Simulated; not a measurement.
# Ta2Se (P4/nmm): a series of runs, part 2 of 3

The steps go on from the part before.

## 3. Relaxation of cell and atoms, r2SCAN+D3(BJ)

Input file input.yaml:

```yaml
crystal:
  lattice:
    - [3.375, 0.0, 0.0]
    - [0.0, 3.375, 0.0]
    - [0.0, 0.0, 9.832]
  atoms:
    - { symbol: Ta, position: [0.0, 0.5, 0.9224] }
    - { symbol: Ta, position: [0.5, 0.0, 0.0776] }
    - { symbol: Ta, position: [0.0, 0.5, 0.2447] }
    - { symbol: Ta, position: [0.5, 0.0, 0.7553] }
    - { symbol: Se, position: [0.0, 0.5, 0.6335] }
    - { symbol: Se, position: [0.5, 0.0, 0.3665] }
hamiltonian:
  xc: r2scan
  pseudopotentials: { kind: paw }
  dispersion: d3bj
kpoints:
  mp_grid: { grid: [8, 8, 3] }
scf:
  occupations: { method: fermi_dirac, width: 0.05 }
output:
  forces: true
  stress: true
  eigenvalues: true
relax:
  f_tol: 0.01
  max_steps: 40
  cell: { stress_tol: 0.05 }
```

Potentials or basis: built-in PAW.

The run is started by

```sh
$ dft run input.yaml --threads 2 --pin off --max-ram 5632MiB --backend cpu --events-out ev --progress --plain --runs-dir out
```

Standard output:

```text
Warning: the engine holds no damping parameters fitted to this dispersion correction and functional, so the run takes those fitted to r2scan beside the three-body term, which d3bj leaves out (hamiltonian.dispersion, under Limitations)
Warning: RAYON_NUM_THREADS=2 ignored (pool sized by the plan → 2); use --threads N
Engine: dft, aarch64-unknown-linux-gnu
Pseudopotentials: kind: paw
Pseudopotential: Ta, paw, valence charge 13, recommended cutoff 500 eV (meta_gga), Ta.paw
Pseudopotential: Se, paw, valence charge 16, recommended cutoff 500 eV (meta_gga), Se.paw
Functional definition: r2SCAN
  parameter k0 = 0.174
  parameter k1 = 0.065
  parameter a1 = 4.9479
  exchange = r2scan_x(k0 = k0, k1 = k1, a1 = a1)
  correlation = r2scan_c
Crystal: 6 atoms, lattice volume = 111.993 Å³
Basis set: ecut = 500 eV, 2835 PW (Γ), exchange–correlation on 100×100×288 points (64 copies of the dense FFT grid, shifted against one another)
Bands: 51, of which v1, the nominal top of the filled ones, is band 42 counted from 1 (41 counted from 0)
Symmetry: 16 space group operations
Space group: P4/nmm (ITA 129), of the structure as read, at distance tolerance 4.8e-5 Å
k-points: 30 of 192
Non-local potential: Ta, projectors of the file, l = 0: 3, l = 1: 2, l = 2: 2, l = 3: 1
Non-local potential: Se, projectors of the file, l = 0: 2, l = 1: 2, l = 2: 3, l = 3: 1
PAW form: soft (Blöchl's): semilocal exchange-correlation on the pseudo side does not see the compensation charge
PAW frozen core: Ta, regenerated for the run's functional (the file was generated under x = pbe(κ = 0.804, μ = 0.2195149727645171), c = pbe(β = 0.06672455060314922))
PAW frozen core: Se, regenerated for the run's functional (the file was generated under x = pbe(κ = 0.804, μ = 0.2195149727645171), c = pbe(β = 0.06672455060314922))
[... 119 lines left out ...]
  atom   2  Ta     0.00000000     0.00000000    -0.00210139
  atom   3  Ta     0.00000000     0.00000000     0.00465691
  atom   4  Ta    -0.00000000     0.00000000    -0.00465691
  atom   5  Se     0.00000000     0.00000000     0.00330289
  atom   6  Se     0.00000000     0.00000000    -0.00330289
  max |Σ_I F_I| component: 8.67e-19 eV/Å
--- Stress (GPa, compression-positive) ---
       -0.012995       0.000000       0.000000
        0.000000      -0.012995       0.000000
        0.000000       0.000000      -0.013729
  P = ⅓ Tr σ = -0.0132 GPa (-0.132 kbar)
--- Band table (eV; the first three rows and the last of 30) ---
  k-point 0: bands = ["-53.4402", "-53.4393", "-52.4644", "-52.3367", "-33.0100", "-33.0099", "-33.0040", "-33.0040", "-33.0032", "-33.0032", "-32.9910", "-32.9907", "-32.9855", "-32.9853", "-19.3630", "-19.3630", "-19.3436", "-19.3436", "-19.3050", "-19.2548", "-18.6036", "-18.4100", "-18.4100", "-18.1662", "-17.9086", "-17.9086", "0.4456", "1.0129", "8.5799", "10.8539", "10.9700", "12.4665", "12.6300", "13.4832", "13.5063", "13.5063", "13.9776", "13.9776", "15.6801", "16.7669", "17.0486", "17.0486", "17.2244", "17.2244", "17.6401", "18.4251", "18.5351", "19.2094", "19.4068", "19.4068", "19.4619"]
  k-point 1: bands = ["-53.4402", "-53.4393", "-52.4644", "-52.3367", "-33.0100", "-33.0099", "-33.0040", "-33.0040", "-33.0032", "-33.0032", "-32.9910", "-32.9907", "-32.9855", "-32.9853", "-19.3630", "-19.3630", "-19.3436", "-19.3436", "-19.3054", "-19.2544", "-18.6036", "-18.4100", "-18.4100", "-18.1663", "-17.9086", "-17.9086", "0.4646", "0.9886", "8.8940", "9.7480", "11.9421", "12.4716", "12.6124", "13.4682", "13.5159", "13.5159", "13.9652", "13.9652", "15.7072", "16.7681", "17.0477", "17.0477", "17.2133", "17.2133", "17.6370", "18.0086", "18.2224", "19.1570", "19.4658", "19.4834", "19.4834"]
  k-point 2: bands = ["-53.4388", "-53.4380", "-52.4590", "-52.3409", "-33.0098", "-33.0097", "-33.0040", "-33.0039", "-33.0034", "-33.0032", "-32.9912", "-32.9909", "-32.9851", "-32.9849", "-19.3932", "-19.3900", "-19.3531", "-19.3367", "-19.3155", "-19.2542", "-18.5924", "-18.4549", "-18.3955", "-18.1248", "-17.9306", "-17.9300", "0.5952", "1.1423", "8.8294", "10.8802", "10.9956", "12.2453", "12.6844", "12.7028", "13.4005", "13.5387", "13.8149", "14.2693", "15.8633", "16.4315", "16.5295", "16.8576", "17.0550", "17.2399", "17.6690", "18.4799", "18.5752", "18.6334", "19.5527", "19.6529", "19.9382"]
  k-point 29: bands = ["-53.4238", "-53.4238", "-52.3896", "-52.3896", "-33.0078", "-33.0078", "-33.0052", "-33.0052", "-33.0042", "-33.0042", "-32.9928", "-32.9928", "-32.9797", "-32.9797", "-19.5842", "-19.5842", "-19.5384", "-19.5384", "-19.2042", "-19.2042", "-18.6289", "-18.6289", "-18.3849", "-18.3849", "-17.9438", "-17.9438", "2.2381", "2.2381", "10.1094", "10.1094", "10.7593", "10.7593", "11.4261", "11.4261", "13.4161", "13.4161", "14.6041", "14.6041", "14.8024", "14.8024", "16.2987", "16.2987", "18.0216", "18.0216", "19.9962", "19.9962", "20.3422", "20.3422", "20.4557", "20.4557", "21.0027"]
--- Relaxed structure (5 steps of the walk, 4 accepted, 1 SCFs on fresh bases) ---
  F+E_penalty+E_count = -50738.30675094 eV   max|allowed force component| = 4.657e-3 eV/Å   (the final SCF, on the basis selected at the relaxed cell)
  cell:  # Å, volume = 112.0856 Å³
    - [3.3628959669378684, -9.270941141992258e-35, 0.0]
    - [4.2140641554510264e-35, 3.3628959669378684, 0.0]
    - [0.0, 0.0, 9.911120947891975]
  atoms:
    - { symbol: Ta, position: [5.349805401075656e-36, 0.5, 0.9233345953676985] }
    - { symbol: Ta, position: [0.5, 0.0, 0.0766654046323015] }
    - { symbol: Ta, position: [-1.1145427918907614e-35, 0.5, 0.24138447894815032] }
    - { symbol: Ta, position: [0.5, 0.0, 0.7586155210518495] }
    - { symbol: Se, position: [4.012354050806743e-36, 0.5, 0.6373552411717524] }
    - { symbol: Se, position: [0.5, 7.133073868100873e-36, 0.36264475882824765] }
```

It took 66 s on 2 threads of Arm Neoverse V2, shared host; peak memory 0.67 GiB.

What came out:

```yaml
Free_energy: -50738.3068 eV
Relaxed_volume: 18.68 Å³/atom
Relaxed_cell: a = 3.363 Å, b = 3.363 Å, c = 9.911 Å, α = 90.00°, β = 90.00°, γ = 90.00°
Space_group_after_relaxing_to_0.05_Å: P4/nmm (No. 129)
Energy_gained_by_relaxing: 1.7 meV/atom
Ionic_steps: 5
Pressure_after_relaxing: 0.0 GPa
Largest_force_after_relaxing: 0.005 eV/Å
Band_gap_on_the_k_mesh: none (metal or under the smearing width)
```

Forces on the atoms (eV/Å):
```
Ta   0.000  0.000  0.002
Ta   0.000  0.000 -0.002
Ta   0.000  0.000  0.005
Ta   0.000  0.000 -0.005
Se   0.000  0.000  0.003
Se   0.000  0.000 -0.003
```

Step by step:
| step | energy change (eV) | largest force (eV/Å) | volume (Å³) |
| --- | --- | --- | --- |
| 1 | 0.0000 | 0.1525 | 111.99 |
| 2 | -0.0097 | 0.0205 | 112.33 |
| 3 | -0.0099 | 0.0231 | 111.90 |
| 4 | -0.0100 | 0.0046 | 112.09 |
| 5 | -0.0100 | 0.0047 | 112.09 |

Final structure:
```cif
data_structure
_symmetry_space_group_name_H-M 'P 1'
_symmetry_Int_Tables_number 1
_cell_length_a 3.3629
_cell_length_b 3.3629
_cell_length_c 9.9111
_cell_angle_alpha 90.000
_cell_angle_beta 90.000
_cell_angle_gamma 90.000
_cell_volume 112.09
loop_
_atom_site_label
_atom_site_type_symbol
_atom_site_fract_x
_atom_site_fract_y
_atom_site_fract_z
_atom_site_occupancy
Ta1 Ta 0.00000 0.50000 0.92333 1
Ta2 Ta 0.50000 0.00000 0.07667 1
Ta3 Ta 0.00000 0.50000 0.24138 1
Ta4 Ta 0.50000 0.00000 0.75862 1
Se1 Se 0.00000 0.50000 0.63736 1
Se2 Se 0.50000 0.00000 0.36264 1
```

Caveat: the plane-wave basis is chosen anew once the cell has moved, so the energies of steps on either side of that aren't comparable; pairwise dispersion overbinds metals, which lowers pressure and volume; the PAW data sets come from PBE, with cores solved anew for the run's functional, which leaves a small shift of forces and pressure; the dispersion damping was fitted for another functional or another form of the correction. Spin-orbit coupling is left out, which matters for the levels of Ta.

## 4. Relaxation of cell and atoms, r2SCAN+D3(BJ)-ATM

input.yaml: that of step 3 with these lines changed.

```diff
@@ -15,3 +15,3 @@
   pseudopotentials: { kind: paw }
-  dispersion: d3bj
+  dispersion: d3bjatm
 kpoints:
@@ -24,2 +24,6 @@
   eigenvalues: true
+  write_density: true
+  write_potential: true
+  elf: true
+  volumetric_format: npy
 relax:
```

The run is started by

```sh
$ dft run input.yaml --threads 2 --pin off --max-ram 5632MiB --backend cpu --events-out ev --progress --plain --runs-dir out
```

Run time: 85 s. Hardware: 2 threads of Arm Neoverse V2, shared host; peak memory 0.68 GiB.

Results (log left out):

| Item | Value |
| --- | --- |
| Free energy | -50738.0192 eV |
| Relaxed volume | 18.92 Å³/atom |
| Relaxed cell | a = 3.368 Å, b = 3.368 Å, c = 10.011 Å, α = 90.00°, β = 90.00°, γ = 90.00° |
| Space group after relaxing (to 0.05 Å) | P4/nmm (No. 129) |
| Energy gained by relaxing | 2.5 meV/atom |
| Ionic steps | 5 |
| Pressure after relaxing | 0.0 GPa |
| Band gap on the k mesh | none (metal or under the smearing width) |

The path:
```tsv
step	energy change (eV)	largest force (eV/Å)	volume (Å³)
1	0.0000	0.1553	111.99
2	-0.0136	0.0671	113.66
3	-0.0144	0.0166	113.43
4	-0.0144	0.0010	113.54
5	-0.0148	0.0011	113.54
```

Final structure:
```cif
data_structure
_symmetry_space_group_name_H-M 'P 1'
_symmetry_Int_Tables_number 1
_cell_length_a 3.3676
_cell_length_b 3.3676
_cell_length_c 10.0114
_cell_angle_alpha 90.000
_cell_angle_beta 90.000
_cell_angle_gamma 90.000
_cell_volume 113.54
loop_
_atom_site_label
_atom_site_type_symbol
_atom_site_fract_x
_atom_site_fract_y
_atom_site_fract_z
_atom_site_occupancy
Ta1 Ta 0.00000 0.50000 0.92406 1
Ta2 Ta 0.50000 0.00000 0.07594 1
Ta3 Ta 0.00000 0.50000 0.23891 1
Ta4 Ta 0.50000 0.00000 0.76109 1
Se1 Se 0.00000 0.50000 0.64053 1
Se2 Se 0.50000 0.00000 0.35947 1
```

Levels at points of the mesh, in eV from the Fermi level:
| k point | band 39 | band 40 | band 41 | band 42 | band 43 | band 44 | band 45 | band 46 |
| --- | --- | --- | --- | --- | --- | --- | --- | --- |
| (0.00, 0.00, 0.00) | -1.19 | -0.14 | 0.15 | 0.15 | 0.32 | 0.32 | 0.74 | 1.54 |
| (0.00, -0.50, 0.00) | -1.54 | -1.54 | -1.36 | -1.36 | 0.59 | 0.59 | 1.31 | 1.31 |
| (-0.50, -0.50, 0.00) | -2.09 | -2.09 | -0.63 | -0.63 | 1.48 | 1.48 | 2.97 | 2.97 |

Caveat: the plane-wave basis is chosen anew once the cell has moved, so the energies of steps on either side of that aren't comparable; pairwise dispersion overbinds metals, which lowers pressure and volume; the PAW data sets come from PBE, with cores solved anew for the run's functional, which leaves a small shift of forces and pressure. The run has no spin-orbit coupling, so splittings on Ta are missing.

## 5. Relaxation of cell and atoms, r2SCAN+D4

input.yaml: that of step 4 with these lines changed.

```diff
@@ -15,3 +15,3 @@
   pseudopotentials: { kind: paw }
-  dispersion: d3bjatm
+  dispersion: d4
 kpoints:
@@ -24,6 +24,2 @@
   eigenvalues: true
-  write_density: true
-  write_potential: true
-  elf: true
-  volumetric_format: npy
 relax:
```

Potentials or basis: built-in PAW.

The run is started by

```sh
$ dft run input.yaml --threads 2 --pin off --max-ram 5632MiB --backend cpu --events-out ev --progress --plain --runs-dir out
```

Standard output:

```text
Warning: RAYON_NUM_THREADS=2 ignored (pool sized by the plan → 2); use --threads N
Engine: dft, aarch64-unknown-linux-gnu
Pseudopotentials: kind: paw
Pseudopotential: Ta, paw, valence charge 13, recommended cutoff 500 eV (meta_gga), Ta.paw
Pseudopotential: Se, paw, valence charge 16, recommended cutoff 500 eV (meta_gga), Se.paw
Functional definition: r2SCAN
[... 148 lines left out ...]
  k-point 1: bands = ["-53.8873", "-53.8864", "-52.9103", "-52.7862", "-33.4057", "-33.4057", "-33.3996", "-33.3996", "-33.3991", "-33.3991", "-33.3866", "-33.3864", "-33.3813", "-33.3812", "-19.8039", "-19.8039", "-19.7850", "-19.7850", "-19.7462", "-19.6961", "-19.0415", "-18.8517", "-18.8517", "-18.6131", "-18.3600", "-18.3600", "0.1731", "0.5752", "8.5379", "9.3785", "11.4485", "12.0776", "12.2010", "13.0792", "13.1836", "13.1836", "13.5227", "13.5227", "15.3187", "16.3294", "16.6237", "16.6237", "16.7772", "16.7772", "17.2025", "17.4702", "17.9172", "18.7469", "19.0182", "19.0182", "19.0339"]
  k-point 2: bands = ["-53.8859", "-53.8851", "-52.9051", "-52.7903", "-33.4056", "-33.4055", "-33.3997", "-33.3995", "-33.3992", "-33.3991", "-33.3868", "-33.3866", "-33.3809", "-33.3808", "-19.8330", "-19.8298", "-19.7942", "-19.7783", "-19.7560", "-19.6960", "-19.0306", "-18.8958", "-18.8375", "-18.5725", "-18.3816", "-18.3810", "0.2999", "0.7277", "8.4892", "10.4190", "10.6529", "11.8321", "12.2792", "12.2888", "13.0601", "13.1567", "13.3829", "13.8454", "15.4794", "16.0034", "16.1142", "16.4234", "16.6108", "16.8205", "17.3035", "17.9136", "18.1268", "18.1972", "19.1209", "19.2343", "19.4841"]
  k-point 29: bands = ["-53.8715", "-53.8715", "-52.8377", "-52.8377", "-33.4036", "-33.4036", "-33.4007", "-33.4007", "-33.4001", "-33.4001", "-33.3884", "-33.3884", "-33.3757", "-33.3757", "-20.0187", "-20.0187", "-19.9743", "-19.9743", "-19.6482", "-19.6482", "-19.0650", "-19.0650", "-18.8269", "-18.8269", "-18.3937", "-18.3937", "1.8690", "1.8690", "9.8222", "9.8222", "10.3262", "10.3262", "11.0751", "11.0751", "12.9948", "12.9948", "14.1844", "14.1844", "14.3990", "14.3990", "15.8467", "15.8467", "17.6179", "17.6179", "19.5343", "19.5343", "19.8815", "19.8815", "19.9362", "19.9362", "20.6044"]
--- Relaxed structure (5 steps of the walk, 3 accepted, 1 SCFs on fresh bases) ---
  F+E_penalty+E_count = -50737.39654987 eV   max|allowed force component| = 5.721e-3 eV/Å   (the final SCF, on the basis selected at the relaxed cell)
  cell:  # Å, volume = 114.4494 Å³
    - [3.371184290379882, 8.428128310902051e-36, 0.0]
    - [8.428128310902051e-36, 3.371184290379882, 0.0]
    - [0.0, 0.0, 10.070445957720331]
  atoms:
    - { symbol: Ta, position: [-8.916342335126085e-37, 0.5, 0.9244095668083406] }
    - { symbol: Ta, position: [0.5, -2.6749027005378274e-36, 0.07559043319165955] }
    - { symbol: Ta, position: [-1.3374513502689135e-36, 0.5, 0.23756699389029534] }
    - { symbol: Ta, position: [0.5, 2.674902700537828e-36, 0.7624330061097048] }
    - { symbol: Se, position: [2.674902700537828e-36, 0.5, 0.6422958233236045] }
    - { symbol: Se, position: [0.5, 3.120719817294133e-36, 0.3577041766763957] }
```

Run time: 72 s. Hardware: 2 threads of Arm Neoverse V2, shared host; peak memory 0.68 GiB.

What came out:

```
Free energy                            : -50737.3965 eV
Relaxed volume                         : 19.07 Å³/atom
Relaxed cell                           : a = 3.371 Å, b = 3.371 Å, c = 10.070 Å, α = 90.00°, β = 90.00°, γ = 90.00°
Space group after relaxing (to 0.05 Å) : P4/nmm (No. 129)
Energy gained by relaxing              : 3.6 meV/atom
Ionic steps                            : 4
Pressure after relaxing                : 0.0 GPa
Largest force after relaxing           : 0.006 eV/Å
Band gap on the k mesh                 : none (metal or under the smearing width)
```

Forces on the atoms (eV/Å):
```
Ta   0.000  0.000  0.006
Ta   0.000  0.000 -0.006
Ta   0.000  0.000 -0.003
Ta   0.000  0.000  0.003
Se   0.000  0.000 -0.001
Se   0.000  0.000  0.001
```

The path:
```tsv
step	energy change (eV)	largest force (eV/Å)	volume (Å³)
1	0.0000	0.1476	111.99
2	-0.0193	0.0980	114.21
3	-0.0207	0.0058	114.45
4	-0.0214	0.0057	114.45
```

Final structure:
```xyz
6
Lattice="3.3712 0.0000 0.0000 0.0000 3.3712 0.0000 0.0000 0.0000 10.0704" Properties=species:S:1:pos:R:3 pbc="T T T"
Ta    0.0000    1.6856    9.3092
Ta    1.6856    0.0000    0.7612
Ta    0.0000    1.6856    2.3924
Ta    1.6856    0.0000    7.6780
Se    0.0000    1.6856    6.4682
Se    1.6856    0.0000    3.6022
```

Caveat: the plane-wave basis is chosen anew once the cell has moved, so the energies of steps on either side of that aren't comparable; pairwise dispersion overbinds metals, which lowers pressure and volume; the PAW data sets come from PBE, with cores solved anew for the run's functional, which leaves a small shift of forces and pressure.

[end of part 2 of 3]
